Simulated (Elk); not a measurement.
# A series in volume per atom on ZnS

All results are calculated (Elk 11.2.3 patched). All-electron APW+lo DFT of a crystal at fixed atoms; charges and moments inside the muffin-tin spheres and between them, moments signed along the start.

Cell of the first row (space group P6_3mc, No. 186):
```
CELL_PARAMETERS angstrom
3.73320 0.00000 0.00000
-1.86660 3.23300 0.00000
0.00000 0.00000 6.10670
ATOMIC_POSITIONS crystal
Zn 0.33333 0.66667 0.00000
Zn 0.66667 0.33333 0.50000
S 0.33333 0.66667 0.38500
S 0.66667 0.33333 0.88500
```

Settings of every row: method all-electron APW+lo; functional PBE; relativity scalar; k mesh 7x7x4; filling fermi-dirac; smearing width 0.0136 eV; radius times cutoff 8; density cutoff 16 1/bohr; wave l max 10; potential l max 7; inner l max 3; radial mesh scale 2; empty states per atom 8; radial step 4; loop limit 120; point nuclei yes; added local orbitals S d.

Atom:
```
element  start moment (sign of the seed field)  sphere radius (Å)
     Zn                                      0              1.106
     Zn                                      0              1.106
      S                                      0              1.016
      S                                      0              1.016
```

```
row  volume per atom (Å³)  interstitial charge (electrons)
  1                18.427                           7.8522
  2                18.819                           7.9128
  3                19.211                                ?
  4                19.407                           7.9969
  5                19.603                           8.0233
  6                19.799                           8.0488
  7                19.995                           8.0736
  8                20.387                           8.1209
  9                20.779                           8.1655
```

Question: what interstitial charge should row 3 give?

Worked fit of interstitial charge. Take t = volume per atom − 20, in Å³. The shown rows have t = -1.573, -1.181, -0.593, -0.397, -0.201, -0.005, 0.387, 0.779. Least squares give interstitial charge = 8.07439 + 0.124775 × t − 0.010392 × t² electrons; a straight line predicts inner rows, each left out in turn, worse (root mean square 0.0047 against 0.00024 electrons). The rows lie off it by -0.0002, 0.0003, 0.0002, 0.0001, -0.0001, -0.0002, -0.0002, 0.0002. The withheld row has t = -0.789, so the fit gives 8.07439 + 0.124775 × (-0.789) − 0.010392 × (-0.789)² = 7.9695 electrons.

The calculation gave 7.9698 electrons. The fit lies 0.0003 electrons (0.096 % of the column's range) below it; its largest miss of a shown row is 0.0003 electrons.

Time and hardware: 9 timed runs behind this (inputs of 4 atoms) took 2.8 to 5.8 min of wall time each (median 3.7 min), on one thread of Arm Neoverse V2 or Intel Xeon Platinum 8488C (Sapphire Rapids). Launch command: `OMP_NUM_THREADS=1 elk`. The hosts were shared with other jobs.
